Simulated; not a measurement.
Input file:

```yaml
crystal:
  lattice:
    - [9.769923834, 0.0, 0.0]
    - [-3.256641278, 6.0107644537, 0.0]
    - [0.0, 0.0, 26.9663561057]
  atoms:
    - { symbol: C, position: [0.3429798465, 0.9066932206, 0.6808222506] }
    - { symbol: C, position: [0.2760880216, 0.9215241005, 0.6302179317] }
    - { symbol: C, position: [0.1129610123, 0.7244020883, 0.6234688617] }
    - { symbol: C, position: [0.2712296475, 1.1415052484, 0.6258311333] }
    - { symbol: "N", position: [0.3744418894, 0.9139325792, 0.5892265005] }
    - { symbol: H, position: [0.2702807782, 0.912223526, 0.7113418145] }
    - { symbol: H, position: [0.4611626586, 1.0457923325, 0.6857293728] }
    - { symbol: H, position: [0.348821962, 0.7504761195, 0.6839374397] }
    - { symbol: H, position: [0.0632942839, 0.7348199347, 0.5876175155] }
    - { symbol: H, position: [0.0349396355, 0.7217585047, 0.6530680431] }
    - { symbol: H, position: [0.1162034075, 0.5658125311, 0.6244901633] }
    - { symbol: H, position: [0.2218768543, 1.1520813237, 0.5899241008] }
    - { symbol: H, position: [0.3889260609, 1.2841919427, 0.6286135208] }
    - { symbol: H, position: [0.1996099285, 1.1560116042, 0.6555086748] }
    - { symbol: H, position: [0.4860750519, 1.0411146375, 0.5921021726] }
    - { symbol: H, position: [0.3809258412, 0.7688185441, 0.5900161634] }
basis:
  ecutwfc: 420
kpoints:
  mp_grid: { grid: [2, 3, 1] }
hamiltonian:
  xc: pbe
  dispersion: d3bj
scf:
  occupations: { method: gaussian, width: 0.1 }
output:
  forces: true
  eigenvalues: true
  write_density: true
  volumetric_format: npy
efield:
  axis: 3
  dipole_correction: true
  ramp_width: 0.04
```

Launched with
```bash
dft run input.yaml --threads 4 --pin off --max-ram 10240MiB --backend cpu --events-out ev --progress --plain --runs-dir out
```

The calculation used DFT PBE+D3(BJ), scalar-relativistic, plane waves, PAW.

Abridged output:

```
Pseudopotentials: kind: paw
Pseudopotential: C, paw, valence charge 4, recommended cutoff 420 eV (normal)
Pseudopotential: N, paw, valence charge 5, recommended cutoff 420 eV (normal)
Pseudopotential: H, paw, valence charge 1, recommended cutoff 420 eV (normal)
Functional definition: PBE
Crystal: 16 atoms, lattice volume = 1583.591 Å³
Basis set: ecut = 420 eV, 31009 PW (Γ), exchange–correlation on 144×96×384 points (8 copies of the dense FFT grid, shifted against one another)
Bands: 32, of which v1, the nominal top of the filled ones, is band 16 counted from 1 (15 counted from 0)
Symmetry: 1 space group operations
Space group: P1 (ITA 1), of the structure as read, at distance tolerance 1.2e-4 Å
k-points: 4 of 6 (time reversal used)
Initial density: superposition of atomic densities (neutral atoms: chi_scale 0, normalization atom), corrected by the library's trained network
Initial wavefunctions: pseudopotential atomic-orbital guess
Functional: x = pbe(κ = 0.804, μ = 0.21951497), c = pbe(β = 0.06672455)
SCF iter   1: F=—  HF=-1565.701500 eV  |F-HF|=—  |Δ(HF+E_count)|=         —  Δρ=1.22e-3  dr2=5.82e-2  ethr=1.77e-3  p=0.069 e·Å  D=7.88e-3 V/Å  ΔV_dip=-0.21 eV  dr2_dipole=1.59e-3  V_vac-E_F(+/−)=3.73/3.94 eV  ⟨swp⟩=11.5  Hψ=966  notcnv=0  defer=1
efield: sawtooth ramp at fractional position 0.1295 (placed from the atoms, in the widest stretch of the axis that holds none; the zero of the levels goes with the place), width 0.0400; the density the first Hamiltonian is built on has a dipole p = 0.069 e·Å; the dipole correction subtracts the counter field D = 7.88e-3 V/Å, which shifts the + side's vacuum level by -0.21 eV against the − side's; the planar-averaged density in the ramp window peaks in size at 6.6e-7 e/Å³
SCF iter   2: F=—  HF=-1565.702663 eV  |F-HF|=—  |Δ(HF+E_count)|=   1.16e-3  Δρ=6.54e-4  dr2=1.01e-2  ethr=1.82e-4  p=0.148 e·Å  D=1.69e-2 V/Å  ΔV_dip=-0.45 eV  dr2_dipole=7.85e-5  V_vac-E_F(+/−)=3.37/3.83 eV  ⟨swp⟩=2.0  Hψ=230  notcnv=0  defer=38
SCF iter   3: F=—  HF=-1565.708632 eV  |F-HF|=—  |Δ(HF+E_count)|=   5.97e-3  Δρ=2.33e-4  dr2=1.71e-3  ethr=3.15e-5  p=0.168 e·Å  D=1.92e-2 V/Å  ΔV_dip=-0.52 eV  dr2_dipole=1.54e-5  V_vac-E_F(+/−)=3.27/3.79 eV  ⟨swp⟩=2.0  Hψ=165  notcnv=0  defer=38
SCF iter   4: F=—  HF=-1565.710834 eV  |F-HF|=—  |Δ(HF+E_count)|=   2.20e-3  Δρ=8.00e-5  dr2=8.82e-5  ethr=5.34e-6  p=0.180 e·Å  D=2.06e-2 V/Å  ΔV_dip=-0.56 eV  dr2_dipole=2.18e-8  V_vac-E_F(+/−)=3.17/3.73 eV  ⟨swp⟩=2.0  Hψ=159  notcnv=0  defer=38
SCF iter   5: F=—  HF=-1565.710930 eV  |F-HF|=—  |Δ(HF+E_count)|=   9.53e-5  Δρ=3.41e-5  dr2=1.54e-5  ethr=2.76e-7  p=0.181 e·Å  D=2.07e-2 V/Å  ΔV_dip=-0.56 eV  dr2_dipole=2.46e-8  V_vac-E_F(+/−)=3.17/3.72 eV  ⟨swp⟩=2.0  Hψ=192  notcnv=0  defer=42
SCF iter   6: F=—  HF=-1565.710934 eV  |F-HF|=—  |Δ(HF+E_count)|=   4.68e-6  Δρ=7.50e-6  dr2=6.72e-7  ethr=4.83e-8  p=0.181 e·Å  D=2.07e-2 V/Å  ΔV_dip=-0.56 eV  dr2_dipole=6.93e-9  V_vac-E_F(+/−)=3.16/3.72 eV  ⟨swp⟩=2.0  Hψ=150  notcnv=0  defer=42
SCF iter   7: F=-1565.710935 eV  HF=-1565.710935 eV  |F-HF|=8.91e-8  |Δ(HF+E_count)|=   9.50e-7  Δρ=1.71e-6  dr2=2.60e-8  ethr=3.13e-10  p=0.181 e·Å  D=2.07e-2 V/Å  ΔV_dip=-0.56 eV  dr2_dipole=7.74e-12  V_vac-E_F(+/−)=3.16/3.72 eV  ⟨swp⟩=22.2  Hψ=1117  notcnv=0
SCF 1 converged in 7 iterations: F = -1565.710935 eV  dr2 = 2.60e-8
SCF converged after 7 iterations
Free energy (F): -1565.710935 eV
Harris-Foulkes:  -1565.710935 eV  (|F-HF|=8.91e-8)
Internal energy: -1565.710935 eV  (E = F + TS)
E sigma→0 (E₀):  -1565.710935 eV
Fermi energy:    -2.977355 eV
Dipole field:    D = 0.020704 V/Å  (p = 0.181187 e·Å, saw-weighted, corrected)
Work function:   Φ+ = 3.1602 eV   Φ− = 3.7185 eV
Levels:          The Fermi level and band energies are counted from a zero that moves with the ramp; work functions are not
--- Per-component energies (eV) ---
  E_band       = -368.657189
  E_kinetic    = 649.319660
  E_local      = -8390.930394  (includes V_loc(G=0)·N_el)
  E_nonlocal   = 172.243391
  E_hartree    = 3848.592455
  E_xc         = -351.644456
  E_vxc        = -442.235914  (∫ρ·V_xc dr)
  E_paw        = -531.308812  (= ΣΔE_a)
  E_vpaw       = -54.557316  (= ΣTr[D̂ρ^β])
  E_aug_tail   = -0.014936  (compensation charges beyond the density's cutoff)
  E_efield     = 0.001876  (sawtooth field / dipole correction)
  E_vefield    = 0.335107  (∫n·V_field dr)
  E_ewald      = 3038.400206
  E_disp       = -0.369925  (pairwise vdW)
  E_smearing   =  0.000000  (= −TS)
--- Forces (eV/Å), atoms counted from 1 ---
  atom   1  C     -0.15224520     0.00747888     0.11737609
  atom   2  C      0.45541575    -0.02813917    -0.18807102
  atom   3  C     -0.06943544     0.01641575    -0.05715048
  atom   4  C     -0.06588587    -0.00461431    -0.04979915
  atom   5  N     -0.11938474     0.00575029    -0.20904590
  atom   6  H      0.01467695    -0.00212568     0.08206455
  atom   7  H     -0.00733485    -0.00280242    -0.01030420
  atom   8  H     -0.00518546     0.00312499    -0.01032825
  atom   9  H      0.05451805     0.02243401     0.03215306
  atom  10  H     -0.00508062    -0.02603434     0.02431315
  atom  11  H      0.01149666     0.00507952     0.03194226
  atom  12  H      0.04569806    -0.02713890     0.03603005
  atom  13  H      0.00014697    -0.01021554     0.03356454
  atom  14  H     -0.00082887     0.03195821     0.02017928
  atom  15  H     -0.08287296    -0.06189911     0.07242216
  atom  16  H     -0.07369436     0.07070191     0.07457269
--- Band table (eV) ---
  k-point 0: bands = ["-21.7319", "-18.5047", "-16.5862", "-16.5614", "-13.1754", "-11.5018", "-11.0400", "-10.4076", "-9.8136", "-9.1559", "-8.7927", "-8.4185", "-8.3254", "-7.7281", "-7.5484", "-5.0099", "-0.9467", "-0.0334", "0.3807", "0.7180", "0.7983", "0.9111", "1.0693", "1.3754", "1.5785", "1.7825", "1.9185", "2.0531", "2.3055", "2.3278", "2.3997", "2.5748"]
  k-point 1: bands = ["-21.7309", "-18.5041", "-16.6010", "-16.5605", "-13.1529", "-11.4827", "-11.0416", "-10.4015", "-9.8226", "-9.1726", "-8.7678", "-8.3907", "-8.3266", "-7.7434", "-7.6283", "-5.0146", "-0.4494", "0.3699", "0.6132", "0.7131", "0.8305", "1.0083", "1.0951", "1.3058", "1.3926", "1.5901", "1.7715", "1.8980", "1.9731", "2.0885", "2.1949", "2.3116"]
  k-point 2: bands = ["-21.7318", "-18.5048", "-16.5863", "-16.5615", "-13.1746", "-11.5007", "-11.0403", "-10.4076", "-9.8140", "-9.1559", "-8.7921", "-8.4178", "-8.3266", "-7.7310", "-7.5513", "-5.0112", "-0.5083", "-0.2568", "0.3304", "0.4612", "0.8618", "0.8747", "1.1443", "1.2966", "1.3687", "1.4088", "1.5934", "1.9865", "2.1188", "2.2123", "2.2770", "2.3706"]
  k-point 3: bands = ["-21.7309", "-18.5041", "-16.6009", "-16.5605", "-13.1532", "-11.4833", "-11.0415", "-10.4015", "-9.8224", "-9.1722", "-8.7680", "-8.3910", "-8.3265", "-7.7435", "-7.6258", "-5.0145", "-0.3913", "0.2835", "0.3732", "0.5727", "0.8549", "1.1203", "1.2410", "1.3321", "1.4255", "1.7326", "1.7687", "1.8212", "2.0056", "2.0763", "2.1658", "2.2647"]
```

Self-consistency was reached.

Time: 17 s on 4 threads of Intel(R) Xeon(R) Processor @ 2.50GHz (Skylake/Cascade Lake) (shared host), peak memory 1.5 GiB.